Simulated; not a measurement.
**How CdTe answers to pressure**

```xyz
4
Lattice="4.6333 0.0000 0.0000 -2.3166 4.0125 0.0000 0.0000 0.0000 7.6024" Properties=species:S:1:pos:R:3 pbc="T T T"
Cd    0.0000    2.6750    0.0028
Cd    2.3166    1.3375    3.8040
Te    0.0000    2.6750    2.8481
Te    2.3166    1.3375    6.6494
```

The cell is the one relaxed in the Materials Project (mp-12779), not relaxed further here; entries there can be hypothetical.

No spin–orbit coupling, which matters for the heavy atoms here.

Theory: DFT, PBE, all-electron LAPW, scalar-relativistic.

The runs use a Γ-centred 8×8×4 k mesh, Fermi–Dirac smearing of 0.01 eV, basis error target 0.5 meV/atom, no spin polarisation.

The cell is scaled evenly with fractional coordinates held. Semilocal gaps are too small, but their slopes carry over better.

```json
{"V/V(cell)": "0.9600", "P (GPa)": "2.75", "gap on the k mesh (eV)": "0.822"}
{"V/V(cell)": "0.9800", "P (GPa)": "1.82", "gap on the k mesh (eV)": "0.757"}
{"V/V(cell)": "0.9900", "P (GPa)": "1.39", "gap on the k mesh (eV)": "0.725"}
{"V/V(cell)": "1.0000", "P (GPa)": "0.98", "gap on the k mesh (eV)": "0.694"}
{"V/V(cell)": "1.0100", "P (GPa)": "0.60", "gap on the k mesh (eV)": "0.663"}
{"V/V(cell)": "1.0200", "P (GPa)": "0.23", "gap on the k mesh (eV)": "0.633"}
{"V/V(cell)": "1.0400", "P (GPa)": "-0.44", "gap on the k mesh (eV)": "0.574"}
{"V/V(cell)": "1.0600", "P (GPa)": "-1.03", "gap on the k mesh (eV)": "0.517"}
```

Task: From the rows at 0.9900 and 1.0100, what is the bulk modulus at the cell's volume?

Result: B = −ΔP/Δln V = −[(0.60) − (1.39)]/0.02000 = 39.5 GPa.

Task: What are the gap's volume deformation potential and pressure coefficient?

Result: dEg/dln V = (0.663 − 0.725)/0.02000 = -3.10 eV, and dEg/dP = −(dEg/dln V)/B = 78 meV/GPa: pressure widens the gap.

Task: Predict the row at V/V(cell) = 0.9400. How far is a linear estimate of P off?

Result: P = 3.80 GPa, gap 0.889 eV. The linear estimate P(cell) − B ln(V/V(cell)) = 3.42 GPa misses by 0.38 GPa, since the modulus grows under compression.

Run times: 9 timed runs behind this (inputs of 4 atoms) took 57 s to 3.1 min of wall time each (median 2.5 min), on one thread of Arm Neoverse V1 or Intel Xeon 6975P-C (Granite Rapids), where recorded. Some hosts were shared, so the times are rough. The program was a development build.
